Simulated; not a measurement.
# YAlGeO5: gradients and densities at the nuclei

What field gradients would nuclear probes meet in YAlGeO5? The gradients are computed first, then checked by further runs. The cell is a computed entry of the Materials Project. Planned: a single point, then r2SCAN.

Program: an electronic-structure code. Level of theory: DFT, PBE, plane-wave PAW, default files, scalar-relativistic, as far as a step names no other. These are calculated values, not measurements.

1 further run of the same task is left out (it didn't finish).

## (1) The system as given

The structure is orthorhombic, space group Pbam (No. 55). Conventional cell: a = 7.327 Å, b = 8.420 Å, c = 5.674 Å, α = 90.00°, β = 90.00°, γ = 90.00°. Y (site symmetry m) has 8 O at 2.30 to 2.51 Å as nearest neighbours. Al (site symmetry 2) has 6 O at 1.90 to 1.95 Å as nearest neighbours. Ge (site symmetry m) has 5 O at 1.78 to 1.93 Å as nearest neighbours. O (site symmetry m) has 2 Al at 1.90 Å and 2 Y at 2.30 to 2.39 Å as nearest neighbours. Around O (site symmetry m) lie 1 Ge at 1.78 Å and 2 Al at 1.90 Å. O (site symmetry 1) has 1 Ge at 1.85 Å and 1 Al at 1.95 Å and 2 Y at 2.36 to 2.51 Å as nearest neighbours. Around O (site symmetry 2) lie 2 Ge at 1.93 Å and 2 Y at 2.42 Å.

As a file:

```xyz
32
Lattice="7.3267 0.0000 0.0000 0.0000 8.4199 0.0000 0.0000 0.0000 5.6745" Properties=species:S:1:pos:R:3 pbc="T T T"
Y     2.6175    2.7458    0.0000
Y     4.7093    5.6741    0.0000
Y     6.2809    1.4642    0.0000
Y     1.0459    6.9557    0.0000
Al    3.6634    0.0000    1.4162
Al    0.0000    4.2099    4.2583
Al    3.6634    0.0000    4.2583
Al    0.0000    4.2099    1.4162
Ge    0.8810    1.2147    2.8372
Ge    6.4457    7.2052    2.8372
Ge    4.5444    2.9953    2.8372
Ge    2.7823    5.4246    2.8372
O     2.4847    0.4483    0.0000
O     4.8420    7.9716    0.0000
O     6.1481    3.7617    0.0000
O     1.1787    4.6582    0.0000
O     2.5394    0.5802    2.8372
O     4.7874    7.8396    2.8372
O     6.2027    3.6297    2.8372
O     1.1240    4.7902    2.8372
O     0.7745    2.4197    1.4371
O     6.5523    6.0001    1.4371
O     4.4378    1.7902    4.2374
O     2.8889    6.6297    4.2374
O     6.5523    6.0001    4.2374
O     0.7745    2.4197    4.2374
O     2.8889    6.6297    1.4371
O     4.4378    1.7902    1.4371
O     0.0000    0.0000    1.6181
O     3.6634    4.2099    4.0564
O     0.0000    0.0000    4.0564
O     3.6634    4.2099    1.6181
```

## (2) First run, atoms as given

The input, input.yaml:

```yaml
crystal:
  lattice:
    - [7.326743, 0.0, 0.0]
    - [0.0, 8.419885, 0.0]
    - [0.0, 0.0, 5.67449]
  atoms:
    - { symbol: "Y", position: [0.35725, 0.326104, 0.0] }
    - { symbol: "Y", position: [0.64275, 0.673896, 0.0] }
    - { symbol: "Y", position: [0.85725, 0.173896, 0.0] }
    - { symbol: "Y", position: [0.14275, 0.826104, 0.0] }
    - { symbol: Al, position: [0.5, 0.0, 0.249571] }
    - { symbol: Al, position: [0.0, 0.5, 0.750429] }
    - { symbol: Al, position: [0.5, 0.0, 0.750429] }
    - { symbol: Al, position: [0.0, 0.5, 0.249571] }
    - { symbol: Ge, position: [0.120248, 0.144264, 0.5] }
    - { symbol: Ge, position: [0.879752, 0.855736, 0.5] }
    - { symbol: Ge, position: [0.620248, 0.355736, 0.5] }
    - { symbol: Ge, position: [0.379752, 0.644264, 0.5] }
    - { symbol: O, position: [0.339129, 0.05324, 0.0] }
    - { symbol: O, position: [0.660871, 0.94676, 0.0] }
    - { symbol: O, position: [0.839129, 0.44676, 0.0] }
    - { symbol: O, position: [0.160871, 0.55324, 0.0] }
    - { symbol: O, position: [0.34659, 0.068914, 0.5] }
    - { symbol: O, position: [0.65341, 0.931086, 0.5] }
    - { symbol: O, position: [0.84659, 0.431086, 0.5] }
    - { symbol: O, position: [0.15341, 0.568914, 0.5] }
    - { symbol: O, position: [0.105704, 0.287385, 0.253263] }
    - { symbol: O, position: [0.894296, 0.712615, 0.253263] }
    - { symbol: O, position: [0.605704, 0.212615, 0.746737] }
    - { symbol: O, position: [0.394296, 0.787385, 0.746737] }
    - { symbol: O, position: [0.894296, 0.712615, 0.746737] }
    - { symbol: O, position: [0.105704, 0.287385, 0.746737] }
    - { symbol: O, position: [0.394296, 0.787385, 0.253263] }
    - { symbol: O, position: [0.605704, 0.212615, 0.253263] }
    - { symbol: O, position: [0.0, 0.0, 0.285154] }
    - { symbol: O, position: [0.5, 0.5, 0.714846] }
    - { symbol: O, position: [0.0, 0.0, 0.714846] }
    - { symbol: O, position: [0.5, 0.5, 0.285154] }
kpoints:
  mp_grid: { grid: [3, 3, 4] }
scf:
  occupations: { method: fermi_dirac, width: 0.02 }
hamiltonian:
  xc: pbe
  pseudopotentials: { kind: paw }
output:
  forces: true
  stress: true
  populations: true
  efg:
    quadrupole_moments_barn: { Al: 0.1466, Ge: -0.196, O: -0.02558 }
    contact_densities: true
```

Launch:

```sh
> dft run input.yaml --threads 1 --pin off --max-ram 2560MiB --backend cpu --events-out ev --progress --plain --runs-dir out
```

The log of the run:

```text
Warning: RAYON_NUM_THREADS=1 ignored (pool sized by the plan → 1); use --threads N
Y: output.efg is read without spin–orbit coupling, which moves field gradients at and beside such atoms by some per cent and up to a factor of two; PAW files take it under magnetization.noncollinear and magnetization.spin_orbit
Engine: dft, aarch64-unknown-linux-gnu
Pseudopotentials: kind: paw
Pseudopotential: Y, paw, valence charge 11, recommended cutoff 420 eV (normal), Y.paw
Pseudopotential: Al, paw, valence charge 3, recommended cutoff 420 eV (normal), Al.paw
Pseudopotential: Ge, paw, valence charge 14, recommended cutoff 420 eV (normal), Ge.paw
Pseudopotential: O, paw, valence charge 6, recommended cutoff 420 eV (normal), O.paw
Functional definition: PBE
  parameter kappa = 0.804
  parameter beta = 0.06672455060314922
  exchange = pbe_x(kappa = kappa, mu = beta*pi^2/3)
  correlation = pbe_c(beta = beta)
Crystal: 32 atoms, lattice volume = 350.061 Å³
Basis set: ecut = 420 eV, 6823 PW (Γ), exchange–correlation on 100×120×80 points (8 copies of the dense FFT grid, shifted against one another)
Bands: 148, of which v1, the nominal top of the filled ones, is band 116 counted from 1 (115 counted from 0)
Symmetry: 8 space group operations
Space group: Pbam (ITA 55), of the structure as read, at distance tolerance 7.0e-5 Å
k-points: 12 of 36
Non-local potential: Y, projectors of the file, l = 0: 3, l = 1: 2, l = 2: 2, l = 3: 1
Non-local potential: Al, projectors of the file, l = 0: 2, l = 1: 2, l = 2: 1
Non-local potential: Ge, projectors of the file, l = 0: 2, l = 1: 2, l = 2: 3, l = 3: 1
Non-local potential: O, projectors of the file, l = 0: 2, l = 1: 2, l = 2: 1
PAW form: soft (Blöchl's): semilocal exchange-correlation on the pseudo side does not see the compensation charge
PAW one-centre angular grid: Y, 590 points (default); XC on 64 Gauss nodes
PAW one-centre angular grid: Al, 110 points (default); XC on 64 Gauss nodes
PAW one-centre angular grid: Ge, 590 points (default); XC on 64 Gauss nodes
PAW one-centre angular grid: O, 110 points (default); XC on 64 Gauss nodes
Initial density: superposition of atomic densities (neutral atoms: chi_scale 0, normalization atom), corrected by the library's trained network
Initial wavefunctions: pseudopotential atomic-orbital guess
Functional: x = pbe(κ = 0.804, μ = 0.2195149727645171), c = pbe(β = 0.06672455060314922)
SCF iter   1: F=—  HF=-46111.183665 eV  |F-HF|=—  |Δ(HF+E_count)|=         —  Δρ=2.86e-3  dr2=2.64e-2  ethr=1.77e-3  ⟨swp⟩=6.0  Hψ=6993  notcnv=0  defer=98
preconditioner: auto → Resta (q_TF=auto, 2.548 Å⁻¹)  ε∞=3.7  [insulator: Δε(μ)=3.883 eV  Ē_g=18.185 eV  σ=0.020 eV  W_gap=1.00  n_scr=102 (ndim 8)  ℏωp=29.7 eV  f_vac=0.016  D(μ)=0.00/eV (n_scr^D=0)  ε∞_Penn≈3.7]
SCF iter   2: F=—  HF=-46111.183742 eV  |F-HF|=—  |Δ(HF+E_count)|=   7.69e-5  Δρ=1.41e-3  dr2=4.72e-3  ethr=1.14e-5  ⟨swp⟩=2.0  Hψ=2754  notcnv=0  defer=317
SCF iter   3: F=—  HF=-46111.185223 eV  |F-HF|=—  |Δ(HF+E_count)|=   1.48e-3  Δρ=6.01e-4  dr2=1.18e-3  ethr=2.03e-6  ⟨swp⟩=2.0  Hψ=2184  notcnv=0  defer=317
SCF iter   4: F=—  HF=-46111.185572 eV  |F-HF|=—  |Δ(HF+E_count)|=   3.49e-4  Δρ=1.33e-4  dr2=5.64e-5  ethr=5.10e-7  ⟨swp⟩=2.0  Hψ=2179  notcnv=0  defer=317
SCF iter   5: F=—  HF=-46111.184909 eV  |F-HF|=—  |Δ(HF+E_count)|=   6.63e-4  Δρ=9.60e-5  dr2=2.53e-5  ethr=2.43e-8  ⟨swp⟩=2.0  Hψ=2546  notcnv=0  defer=317
SCF iter   6: F=—  HF=-46111.184907 eV  |F-HF|=—  |Δ(HF+E_count)|=   2.12e-6  Δρ=2.05e-5  dr2=1.36e-6  ethr=1.09e-8  ⟨swp⟩=2.0  Hψ=2335  notcnv=0  defer=317
SCF iter   7: F=—  HF=-46111.184908 eV  |F-HF|=—  |Δ(HF+E_count)|=   1.90e-6  Δρ=8.36e-6  dr2=2.48e-7  ethr=5.85e-10  ⟨swp⟩=2.0  Hψ=2464  notcnv=0  defer=317
SCF iter   8: F=-46111.184909 eV  HF=-46111.184909 eV  |F-HF|=8.85e-9  |Δ(HF+E_count)|=   5.82e-8  Δρ=4.47e-6  dr2=5.33e-8  ethr=4.31e-11  ⟨swp⟩=10.9  Hψ=7878  notcnv=0
SCF 1 converged in 8 iterations: F = -46111.184909 eV  dr2 = 5.33e-8
SCF converged after 8 iterations
Free energy (F): -46111.184909 eV
Harris-Foulkes:  -46111.184909 eV  (|F-HF|=8.85e-9)
Internal energy: -46111.184909 eV  (E = F + TS)
E sigma→0 (E₀):  -46111.184909 eV
Fermi energy:    10.452201 eV
--- Per-component energies (eV) ---
  E_band       = -766.616213
  E_kinetic    = 5310.688594
  E_local      = -18497.641298  (includes V_loc(G=0)·N_el)
  E_nonlocal   = 2892.947574
  E_hartree    = 7422.581886
  E_xc         = -2646.418000
  E_vxc        = -3077.241952  (∫ρ·V_xc dr)
  E_paw        = -24441.925285  (= ΣΔE_a)
  E_vpaw       = -2240.587307  (= ΣTr[D̂ρ^β])
  E_aug_tail   = 0.050633  (compensation charges beyond the density's cutoff)
  E_ewald      = -16151.469012
  E_smearing   = -0.000000  (= −TS)
  E_closure    = 0.000000  (closes the sum)
  Σ components = -46111.184909   (vs F -46111.184909, Δ=0.00e0)
--- Forces (eV/Å), atoms counted from 1 ---
  atom   1  Y     -0.07703010    -0.04636048     0.00000000
  atom   2  Y      0.07703010     0.04636048    -0.00000000
  atom   3  Y     -0.07703010     0.04636048    -0.00000000
  atom   4  Y      0.07703010    -0.04636048     0.00000000
  atom   5  Al     0.00000000     0.00000000    -0.06670475
  atom   6  Al    -0.00000000     0.00000000     0.06670475
  atom   7  Al    -0.00000000     0.00000000     0.06670475
  atom   8  Al     0.00000000     0.00000000    -0.06670475
  atom   9  Ge    -0.05395661    -0.02024770     0.00000000
  atom  10  Ge     0.05395661     0.02024770    -0.00000000
  atom  11  Ge    -0.05395661     0.02024770    -0.00000000
  atom  12  Ge     0.05395661    -0.02024770     0.00000000
  atom  13  O     -0.04093548     0.05231035    -0.00000000
  atom  14  O      0.04093548    -0.05231035     0.00000000
  atom  15  O     -0.04093548    -0.05231035    -0.00000000
  atom  16  O      0.04093548     0.05231035     0.00000000
  atom  17  O      0.03147710     0.00482982    -0.00000000
  atom  18  O     -0.03147710    -0.00482982     0.00000000
  atom  19  O      0.03147710    -0.00482982     0.00000000
  atom  20  O     -0.03147710     0.00482982    -0.00000000
  atom  21  O      0.03328199    -0.00944372    -0.06305660
  atom  22  O     -0.03328199     0.00944372    -0.06305660
  atom  23  O      0.03328199     0.00944372     0.06305660
  atom  24  O     -0.03328199    -0.00944372     0.06305660
  atom  25  O     -0.03328199     0.00944372     0.06305660
  atom  26  O      0.03328199    -0.00944372     0.06305660
  atom  27  O     -0.03328199    -0.00944372    -0.06305660
  atom  28  O      0.03328199     0.00944372    -0.06305660
  atom  29  O      0.00000000     0.00000000    -0.05137995
  atom  30  O     -0.00000000     0.00000000     0.05137995
  atom  31  O     -0.00000000     0.00000000     0.05137995
  atom  32  O      0.00000000     0.00000000    -0.05137995
  max |Σ_I F_I| component: 1.39e-17 eV/Å
--- Stress (GPa, compression-positive) ---
       -0.406701       0.000000       0.000000
        0.000000      -0.693041       0.000000
        0.000000       0.000000      -0.492489
  P = ⅓ Tr σ = -0.5307 GPa (-5.307 kbar)
--- PAW observables at the nuclei: V_zz in 10²¹ V/m², potentials from the cell's mean, atoms counted from 1 ---
  atom   1  Y  V_zz =    +6.321662   η = 0.7922   by run symmetry: allowed
            electrostatic potential = -5715.926701 V   contact ρ = 443889.800694 e/Å³
  atom   2  Y  V_zz =    +6.321662   η = 0.7922   by run symmetry: allowed
            electrostatic potential = -5715.926701 V   contact ρ = 443889.800694 e/Å³
  atom   3  Y  V_zz =    +6.321662   η = 0.7922   by run symmetry: allowed
            electrostatic potential = -5715.926701 V   contact ρ = 443889.800694 e/Å³
  atom   4  Y  V_zz =    +6.321662   η = 0.7922   by run symmetry: allowed
            electrostatic potential = -5715.926701 V   contact ρ = 443889.800694 e/Å³
  atom   5  Al V_zz =    +1.110448   η = 0.5669   by run symmetry: allowed   C_q = +3.9363 MHz
            electrostatic potential = -1232.044589 V   contact ρ = 10078.308391 e/Å³
  atom   6  Al V_zz =    +1.110448   η = 0.5669   by run symmetry: allowed   C_q = +3.9363 MHz
            electrostatic potential = -1232.044589 V   contact ρ = 10078.308391 e/Å³
  atom   7  Al V_zz =    +1.110448   η = 0.5669   by run symmetry: allowed   C_q = +3.9363 MHz
            electrostatic potential = -1232.044589 V   contact ρ = 10078.308391 e/Å³
  atom   8  Al V_zz =    +1.110448   η = 0.5669   by run symmetry: allowed   C_q = +3.9363 MHz
            electrostatic potential = -1232.044589 V   contact ρ = 10078.308391 e/Å³
  atom   9  Ge V_zz =    +3.926508   η = 0.2342   by run symmetry: allowed   C_q = -18.6087 MHz
            electrostatic potential = -4322.628320 V   contact ρ = 210211.413107 e/Å³
  atom  10  Ge V_zz =    +3.926508   η = 0.2342   by run symmetry: allowed   C_q = -18.6087 MHz
            electrostatic potential = -4322.628320 V   contact ρ = 210211.413107 e/Å³
  atom  11  Ge V_zz =    +3.926508   η = 0.2342   by run symmetry: allowed   C_q = -18.6087 MHz
            electrostatic potential = -4322.628320 V   contact ρ = 210211.413107 e/Å³
  atom  12  Ge V_zz =    +3.926508   η = 0.2342   by run symmetry: allowed   C_q = -18.6087 MHz
            electrostatic potential = -4322.628320 V   contact ρ = 210211.413107 e/Å³
  atom  13  O  V_zz =    -1.823546   η = 0.8035   by run symmetry: allowed   C_q = +1.1279 MHz
            electrostatic potential = -626.387483 V   contact ρ = 2155.558202 e/Å³
  atom  14  O  V_zz =    -1.823546   η = 0.8035   by run symmetry: allowed   C_q = +1.1279 MHz
            electrostatic potential = -626.387483 V   contact ρ = 2155.558202 e/Å³
  atom  15  O  V_zz =    -1.823546   η = 0.8035   by run symmetry: allowed   C_q = +1.1279 MHz
            electrostatic potential = -626.387483 V   contact ρ = 2155.558202 e/Å³
  atom  16  O  V_zz =    -1.823546   η = 0.8035   by run symmetry: allowed   C_q = +1.1279 MHz
            electrostatic potential = -626.387483 V   contact ρ = 2155.558202 e/Å³
  atom  17  O  V_zz =    +9.944070   η = 0.6435   by run symmetry: allowed   C_q = -6.1506 MHz
            electrostatic potential = -625.573725 V   contact ρ = 2155.058392 e/Å³
  atom  18  O  V_zz =    +9.944070   η = 0.6435   by run symmetry: allowed   C_q = -6.1506 MHz
            electrostatic potential = -625.573725 V   contact ρ = 2155.058392 e/Å³
  atom  19  O  V_zz =    +9.944070   η = 0.6435   by run symmetry: allowed   C_q = -6.1506 MHz
            electrostatic potential = -625.573725 V   contact ρ = 2155.058392 e/Å³
  atom  20  O  V_zz =    +9.944070   η = 0.6435   by run symmetry: allowed   C_q = -6.1506 MHz
            electrostatic potential = -625.573725 V   contact ρ = 2155.058392 e/Å³
  atom  21  O  V_zz =    +8.372061   η = 0.3190   by run symmetry: allowed   C_q = -5.1783 MHz
            electrostatic potential = -625.626815 V   contact ρ = 2156.386338 e/Å³
  atom  22  O  V_zz =    +8.372061   η = 0.3190   by run symmetry: allowed   C_q = -5.1783 MHz
            electrostatic potential = -625.626815 V   contact ρ = 2156.386338 e/Å³
  atom  23  O  V_zz =    +8.372061   η = 0.3190   by run symmetry: allowed   C_q = -5.1783 MHz
            electrostatic potential = -625.626815 V   contact ρ = 2156.386338 e/Å³
  atom  24  O  V_zz =    +8.372061   η = 0.3190   by run symmetry: allowed   C_q = -5.1783 MHz
            electrostatic potential = -625.626815 V   contact ρ = 2156.386338 e/Å³
  atom  25  O  V_zz =    +8.372061   η = 0.3190   by run symmetry: allowed   C_q = -5.1783 MHz
            electrostatic potential = -625.626815 V   contact ρ = 2156.386338 e/Å³
  atom  26  O  V_zz =    +8.372061   η = 0.3190   by run symmetry: allowed   C_q = -5.1783 MHz
            electrostatic potential = -625.626815 V   contact ρ = 2156.386338 e/Å³
  atom  27  O  V_zz =    +8.372061   η = 0.3190   by run symmetry: allowed   C_q = -5.1783 MHz
            electrostatic potential = -625.626815 V   contact ρ = 2156.386338 e/Å³
  atom  28  O  V_zz =    +8.372061   η = 0.3190   by run symmetry: allowed   C_q = -5.1783 MHz
            electrostatic potential = -625.626815 V   contact ρ = 2156.386338 e/Å³
  atom  29  O  V_zz =    -5.196947   η = 0.6212   by run symmetry: allowed   C_q = +3.2144 MHz
            electrostatic potential = -625.200335 V   contact ρ = 2157.549825 e/Å³
  atom  30  O  V_zz =    -5.196947   η = 0.6212   by run symmetry: allowed   C_q = +3.2144 MHz
            electrostatic potential = -625.200335 V   contact ρ = 2157.549825 e/Å³
  atom  31  O  V_zz =    -5.196947   η = 0.6212   by run symmetry: allowed   C_q = +3.2144 MHz
            electrostatic potential = -625.200335 V   contact ρ = 2157.549825 e/Å³
  atom  32  O  V_zz =    -5.196947   η = 0.6212   by run symmetry: allowed   C_q = +3.2144 MHz
            electrostatic potential = -625.200335 V   contact ρ = 2157.549825 e/Å³
--- Band table (eV; the first three rows and the last of 12) ---
  k-point 0: bands = ["-31.5893", "-31.5758", "-31.5743", "-31.5656", "-15.1912", "-15.1881", "-15.1594", "-15.1562", "-15.1267", "-15.1230", "-15.0381", "-15.0344", "-15.0025", "-15.0010", "-14.9655", "-14.9645", "-14.9521", "-14.9509", "-14.9487", "-14.9468", "-14.8689", "-14.8688", "-14.8600", "-14.8588", "-12.1593", "-12.0660", "-12.0272", "-12.0231", "-11.9199", "-11.8497", "-11.8497", "-11.8060", "-11.6840", "-11.5539", "-11.5485", "-11.5477", "-10.4210", "-9.6441", "-9.1312", "-8.9258", "-8.7891", "-8.6663", "-8.5187", "-8.1524", "-8.1126", "-8.1035", "-8.0702", "-8.0543", "-7.9553", "-7.7406", "-7.6395", "-7.4743", "-7.4378", "-7.3478", "-7.1893", "-6.7570", "0.8360", "0.8580", "0.9553", "1.4531", "2.7339", "3.2231", "3.2403", "3.4542", "3.5195", "3.5709", "3.6737", "3.6758", "3.7945", "4.1929", "4.4617", "4.6721", "4.6760", "4.9148", "4.9700", "5.0529", "5.2370", "5.4160", "5.5789", "5.7033", "6.1302", "6.1489", "6.1543", "6.1746", "6.1965", "6.3013", "6.4357", "6.5663", "6.7172", "6.7512", "6.8675", "6.8842", "6.9376", "6.9750", "6.9922", "7.0666", "7.1421", "7.3210", "7.3269", "7.3654", "7.3896", "7.4506", "7.6207", "7.6378", "7.6844", "7.7228", "7.8008", "7.8086", "7.9143", "8.1009", "8.1061", "8.1119", "8.1857", "8.2369", "8.4913", "8.5229", "12.3489", "13.1902", "13.2506", "13.2827", "13.6058", "14.2871", "14.3775", "14.9608", "14.9938", "15.2211", "15.2686", "15.3657", "15.4438", "15.6215", "15.6934", "15.8506", "16.0119", "16.4053", "16.4073", "16.5456", "16.5760", "16.8619", "16.9683", "16.9774", "17.0386", "17.1004", "17.3489", "17.6111", "17.6758", "17.7181", "17.7743", "18.2573"]
[... 3 lines left out ...]
--- Löwdin populations: 32 sites ---
  site symbol       q [e]
     0      Y      9.7215
     1      Y      9.7215
     2      Y      9.7215
     3      Y      9.7215
     4     Al      1.8120
     5     Al      1.8120
     6     Al      1.8120
     7     Al      1.8120
     8     Ge     12.5141
     9     Ge     12.5141
    10     Ge     12.5141
    11     Ge     12.5141
    12      O      6.7715
    13      O      6.7715
    14      O      6.7715
    15      O      6.7715
    16      O      6.7696
    17      O      6.7696
    18      O      6.7696
    19      O      6.7696
    20      O      6.7186
    21      O      6.7186
    22      O      6.7186
    23      O      6.7186
    24      O      6.7186
    25      O      6.7186
    26      O      6.7186
    27      O      6.7186
    28      O      6.6930
    29      O      6.6930
    30      O      6.6930
    31      O      6.6930
  spilling = 0.004847 (of n_electrons = 232.000000)
```

Wall time 73 s (1 thread of Arm Neoverse V2, shared host); peak memory 0.95 GiB.

The run ends with gap on the mesh 3.83 eV, largest force 0.090 eV/Å, pressure -0.5 GPa.

Site by site (atoms counted from 1):

| site | atoms | first shell | V_zz (10²¹ V/m²) | η | C_Q (MHz) |
| --- | --- | --- | --- | --- | --- |
| Y | 1, 2, 3, 4 | 8 O at 2.30–2.51 Å | 6.32 | 0.79 | – |
| Al | 5, 6, 7, 8 | 6 O at 1.90–1.95 Å | 1.11 | 0.57 | 3.94 (²⁷Al) |
| Ge | 9, 10, 11, 12 | 5 O at 1.78–1.93 Å | 3.93 | 0.23 | -18.6 (⁷³Ge) |
| O13 | 13, 14, 15, 16 | 2 Al at 1.90 Å, 2 Y at 2.30–2.39 Å; also 2 Ge at 3.35 Å | -1.82 | 0.80 | 1.13 (¹⁷O) |
| O17 | 17, 18, 19, 20 | 1 Ge at 1.78 Å, 2 Al at 1.90 Å; also 1 Ge at 3.14 Å | 9.94 | 0.64 | -6.15 (¹⁷O) |
| O21 | 21, 22, 23, 24, … | 1 Ge at 1.85 Å, 1 Al at 1.95 Å, 1 Y at 2.36 Å; also 1 Y at 2.51 Å | 8.37 | 0.32 | -5.18 (¹⁷O) |
| O29 | 29, 30, 31, 32 | 2 Ge at 1.93 Å, 2 Y at 2.42 Å | -5.20 | 0.62 | 3.21 (¹⁷O) |

C_Q = eQV_zz/h, which is 24.18 MHz for Q = 1 b and V_zz = 10²¹ V/m²; η = (V_xx − V_yy)/V_zz. Nuclear quadrupole moments: year-2017 set (Pyykkö). A dash under C_Q marks elements without a common quadrupolar isotope.

Direction of the V_zz axis (Cartesian unit vector):

```tsv
site	atom	x	y	z
Y	1	0.00	0.00	1.00
Al	5	0.41	0.91	0.00
Ge	9	0.96	0.29	0.00
O13	13	0.90	-0.43	0.00
O17	17	0.91	-0.42	0.00
O21	21	0.11	-0.65	0.75
O29	29	0.87	-0.49	0.00
```

(Part 1 of 2 ends here.)
